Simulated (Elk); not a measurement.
K in Elk: convergence with swidth ev

The system is K.

```
CELL_PARAMETERS angstrom
0.00000 3.39187 3.39187
3.39187 0.00000 3.39187
3.39187 3.39187 0.00000
ATOMIC_POSITIONS crystal
K 0.00000 0.00000 0.00000
```

This isn't the form of K at room conditions, which is bcc.

* Program: Elk 11.2.3 (patched build)
* Task: convergence study
* Functional: PBE
* Potentials or basis: APW+lo
* rgkmax: 8
* k mesh: 7 × 7 × 7
* Occupations: fermi-dirac, width 0.3 eV
* Spin: no spin polarisation

These are the settings of the first run; the series varies swidth ev, with any setting tied to it.

Hardware: 2 threads of Arm Neoverse V2, with other jobs on the host.

Task: The values tried are 0.3 eV, 0.2 eV, 0.15 eV, 0.1 eV, 0.05 eV, 0.025 eV, 0.01 eV, loosest first. From which on does the energy stay within 1 meV/atom of the tightest run that finished?

Result: From 0.05 eV on.

```
swidth ev  energy less the tightest run, at zero smearing (meV/atom)  SCF cycles  CPU time (s)  peak memory (GiB)
   0.3 eV                                                       8.39          14            11                0.1
   0.2 eV                                                       7.08          14            10                0.1
  0.15 eV                                                       5.15          14           9.7                0.1
   0.1 eV                                                       2.19          14           9.5                0.1
  0.05 eV                                                      -0.39          14           9.4                0.1
 0.025 eV                                                      -0.26          14           9.2                0.1
  0.01 eV                                                       0.00          14           9.3                0.1
```

Narrower smearing needs a denser k mesh, so at a fixed mesh the narrowest width isn't the most accurate. The tightest run that finished is the yardstick and may itself not be fully converged.
